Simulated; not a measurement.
Theory: DFT PBE, scalar-relativistic, plane waves, PAW. All cells share a 420 eV cutoff and Γ-centred k meshes spaced at most about 0.3 Å⁻¹ (about 0.25 or finer for metals, 2π included). Spin is collinear in cells that carry moments; the others ran without spin or lost their moments.

All energies are static (0 K, no zero-point motion).

Problem. Order these relaxed structures of TiTeSe by energy, lowest first, with the energy over the lowest of them.
A.
(no moments)
```
Ti Te Se
1.0
    -2.66298    2.66298   10.49457
     2.66298   -2.66298   10.49457
     2.66298    2.66298  -10.49457
Ti Te Se
2 2 2
Cartesian
  0.0000 0.0000 4.2776
  0.0000 0.0000 16.7115
  0.0000 2.6630 5.2473
  2.6630 0.0000 5.2473
  0.0000 0.0000 18.9029
  0.0000 0.0000 2.0862
```

B.
(parallel moments up to 0.3 μB)
```
Ti Te Se
1.0
     4.72597    0.00000    0.00000
    -2.36299    4.09281    0.00000
     0.00000    0.00000    4.86538
Ti Te Se
1 1 1
Direct
  0.66667 0.33333 0.50000
  0.33333 0.66667 0.50000
  0.66667 0.33333 0.00000
```

Solution. A (0 meV/atom), B (26 meV/atom). Forms: A I4/mmm; B P-6m2. Counting Se or Te atoms around Ti (for each partner element, those within 1.25 times its shortest distance or 1.15 times the sum of covalent radii, where it is the nearest in units of that sum or under 1.3; a plus sign parts groups by distance over the sum of covalent radii): A has Ti 1+4; B has Ti 5. Both come from invented guesses. The lowest form computed isn't among them: it has Te and Se ordered on cadmium iodide sites, space group P3m1 (No. 156), 26.7 Å³/atom, is reached from a Materials Project cell and lies 0.42 eV/atom below the best shown.

The k mesh leaves some 4 meV/atom of noise in the energy of each metallic cell. Weakly bound directions are ill-defined at this level, which has no dispersion term (I4/mmm), and this can change margins and order among such cells. These runs have no spin–orbit coupling, which can matter for Te. The magnetic state reached may not be the lowest. Cells relaxed within their symmetry can be saddle points. Some candidate types were left out of the draw beforehand, so a known form may be missing.
